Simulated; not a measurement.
# Zone-centre phonons of AlP at 7 GPa: input and output

Method: DFT LDA, scalar-relativistic, plane waves, PAW.

Launched with:
```bash
dft run input.yaml --threads 1 --pin off --max-ram 3072MiB --backend cpu --events-out ev --progress --plain --runs-dir out
```

Input (bare energies are in eV):
```yaml
crystal:
  lattice:
    - [3.7477070528, 0.0, 0.0]
    - [-1.8738535264, 3.2456095136, 0.0]
    - [0.0, 0.0, 6.1627783705]
  atoms:
    - { symbol: Al, position: [0.3333333333, 0.6666666667, 0.0003457297] }
    - { symbol: Al, position: [0.6666666667, 0.3333333333, 0.5003457297] }
    - { symbol: P, position: [0.3333333333, 0.6666666667, 0.3746542703] }
    - { symbol: P, position: [0.6666666667, 0.3333333333, 0.8746542703] }
basis:
  ecutwfc: 420
kpoints:
  mp_grid: { grid: [12, 12, 6] }
hamiltonian:
  xc: lda
scf:
  occupations: { method: fixed }
output:
  eigenvalues: true
phonons:
  method: dfpt
  dielectric: true
  rigid_motions: translations
  eigenvectors: true
```

Results section of the output:
```
--- Phonons (Γ-DFPT): 4 representative perturbations + reference, on 242 of 864 k-points (Σ response iterations 12) ---
  k mesh reduced under 2 symmetry operations, with k and −k counted as one. Each operation leaves every solved perturbation unchanged. A smaller set is not considered because the run solves the response ...
  ASR residual: 1.155e-4 → 0.000e0 eV/Å²; symmetrization residual: 3.239e-6 eV/Å²
  ASR residual per site (eV/Å²): 1.15e-5 1.15e-5 1.16e-4 1.16e-4
  Γ frequencies (cm⁻¹): 0.00 0.00 0.00 83.89 83.89 344.90 442.28 467.03 467.03 471.13 475.74 475.74
  ε∞ (high-frequency dielectric tensor):
        8.282560    -0.000000    -0.000000
       -0.000000     8.282560    -0.000000
       -0.000000    -0.000000     8.686666
  ε⁰ (static dielectric tensor: ions relaxed, cell fixed):
       10.093515    -0.000000    -0.000000
       -0.000000    10.093515    -0.000000
       -0.000000    -0.000000    10.850643
  ε⁰ − ε∞ (ionic part):
        1.810955    -0.000000    -0.000000
       -0.000000     1.810955    -0.000000
       -0.000000    -0.000000     2.163977
  softest optical mode at Γ: 83.89 cm⁻¹; the repairs (sum rule, projections) moved no ω² at Γ by more than (1.19 cm⁻¹)²
  Born effective charges Z* (e; rows j = field, columns β = displacement):
    site 0:
         2.12176   -0.00000   -0.00000
        -0.00000    2.12176   -0.00000
        -0.00000   -0.00000    2.29692
    site 1:
         2.12176   -0.00000   -0.00000
        -0.00000    2.12176   -0.00000
        -0.00000   -0.00000    2.29692
    site 2:
        -2.12176    0.00000    0.00000
         0.00000   -2.12176    0.00000
         0.00000    0.00000   -2.29692
    site 3:
        -2.12176   -0.00000    0.00000
         0.00000   -2.12176    0.00000
         0.00000   -0.00000   -2.29692
  Z* charge neutrality: 2.194e-3 e pre-enforcement
  solved inside a basis spanned on kpoints, on 12×12×6 k-points, its susceptibility summed on 16×16×8: ε∞ is read to err by 2.6e-2, Z* by 1.1e-2 e (field_mesh: kpoints solves on kpoints); Z* is corrected for ...
  optical modes at Γ without the LO–TO term, one row a degenerate level:
      ω (cm⁻¹) modes IR ((D/Å)²/amu)
         83.89      2             0.0000
        344.90      1             0.0000
        442.28      1             0.0000
        467.03      2             0.0000
        471.13      1            16.8817
        475.74      2            28.8103
  optical modes at Γ + LO–TO along q̂ = [1.0000, 0.0000, 0.0000]:
      ω (cm⁻¹) modes IR ((D/Å)²/amu)
         83.89      2             0.0000
        344.90      1             0.0000
        442.28      1             0.0000
        467.03      2             0.0000
        471.13      1            16.8817
        475.74      1            14.4051
        525.18      1            14.4051
  optical modes at Γ + LO–TO along q̂ = [0.0000, 1.0000, 0.0000]:
      ω (cm⁻¹) modes IR ((D/Å)²/amu)
         83.89      2             0.0000
        344.90      1             0.0000
        442.28      1             0.0000
        467.03      2             0.0000
        471.13      1            16.8817
        475.74      1            14.4051
        525.18      1            14.4051
  optical modes at Γ + LO–TO along q̂ = [0.0000, 0.0000, 1.0000]:
      ω (cm⁻¹) modes IR ((D/Å)²/amu)
         83.89      2             0.0000
        344.90      1             0.0000
        442.28      1             0.0000
        467.03      2             0.0000
        475.74      2            28.8103
        526.56      1            16.8817
```

Time: 9.2 min on 1 thread of AMD EPYC 7571, on a shared host, peak memory 1.2 GiB.

Other phases may be more stable at this pressure.

This wurtzite form isn't the usual stable structure of the compound at low pressure.